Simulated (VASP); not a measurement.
# Mg4H9O8 (a cell with a defect): single point with PBEsol

Crystal: Mg4H9O8 (a cell with a defect).

```xyz
21
Lattice="-5.4473 0.0000 0.0000 0.0000 -6.2900 0.0000 0.0000 0.0000 4.7400" Properties=species:S:1:pos:R:3 pbc="T T T"
Mg   -2.8277   -1.5533    0.1185
Mg   -0.3228   -0.1477    0.1372
Mg   -2.5053   -4.4981   -0.1544
Mg    0.0073   -3.1005   -0.1305
H    -1.2123   -1.4372    2.7415
H    -4.8249   -1.7499    2.0086
H    -4.1854    0.1360    3.0058
H    -2.1330    0.1962    2.0479
H    -0.6972   -4.8549    2.6747
H    -4.0924   -4.7901    1.7178
H    -3.4560   -2.8894    2.7147
H    -1.6224   -3.2380    1.9853
H     1.3203   -5.4849   -0.0154
O    -1.0392   -1.5725    3.6898
O    -4.6567   -1.5784    1.0638
O    -3.6822    0.1180    3.8422
O    -2.0248    0.1300    1.0822
O    -0.8010   -4.7816    3.6402
O    -4.5791   -4.7754    0.8715
O    -3.6138   -3.0702    3.6591
O    -1.7814   -3.0797    1.0379
```

```yaml
Program: VASP 6.6.1
Task: single point
Functional: PBEsol
Potentials_or_basis: VASP PAW PBE potentials, release 64 (Mg, H, O)
Cutoff: 520 eV
k_mesh: 2 × 2 × 2
Occupations: gaussian, width 0.02 eV
Spin: no spin polarisation
```

```
Largest force          : 0.141 eV/Å
Band gap on the k mesh : 4.03 eV, direct
```

Forces on the atoms (eV/Å):
```
Mg  -0.002 -0.005 -0.006
Mg  -0.012 -0.012 -0.003
Mg   0.020  0.004  0.021
Mg  -0.008 -0.005  0.002
H   -0.026  0.015 -0.130
H   -0.016 -0.021  0.123
H   -0.052 -0.009 -0.114
H   -0.017  0.011  0.122
H    0.016 -0.009 -0.133
H    0.043  0.007  0.098
H    0.017  0.019 -0.139
H    0.026 -0.009  0.124
H   -0.004  0.005 -0.020
O    0.031 -0.016  0.130
O    0.022  0.021 -0.123
O    0.056 -0.014  0.097
O    0.013 -0.006 -0.120
O   -0.009  0.013  0.131
O   -0.043  0.017 -0.074
O   -0.021 -0.013  0.138
O   -0.033  0.008 -0.125
```

Levels at points of the mesh, in eV from the valence-band top:
```tsv
k point	band 30	band 31	band 32	band 33	band 34	band 35
(0.00, 0.00, 0.00)	-0.54	-0.25	0.00	4.03	7.64	8.05
(0.50, 0.00, 0.00)	-0.33	-0.32	-0.15	5.76	6.11	7.95
(0.00, 0.50, 0.00)	-0.81	-0.41	-0.12	5.39	5.81	8.52
(0.50, 0.50, 0.00)	-0.54	-0.46	-0.22	6.32	6.83	7.08
(0.00, 0.00, 0.50)	-0.51	-0.44	-0.06	5.79	7.70	7.81
(0.50, 0.00, 0.50)	-0.54	-0.48	-0.33	6.40	6.74	8.05
(0.00, 0.50, 0.50)	-0.76	-0.57	-0.24	6.29	6.68	8.42
(0.50, 0.50, 0.50)	-0.79	-0.62	-0.29	6.57	7.09	7.42
```

Run time: 2.1 min on 1 thread of Intel(R) Xeon(R) Platinum 8559C (Emerald Rapids), with other jobs on the host, peak memory 0.27 GiB.

Caveat: the k mesh is coarse (spacing up to 0.66 Å⁻¹), so the values aren't converged; the cell carries a net charge on a neutralising background, which shifts energy and pressure; the cell is charged against a uniform background, so pressure and absolute levels hang on convention; the PAW data sets were made with another functional, which shifts forces and pressure a little. PBEsol gaps usually lie below the measured ones, often by a third to a half.
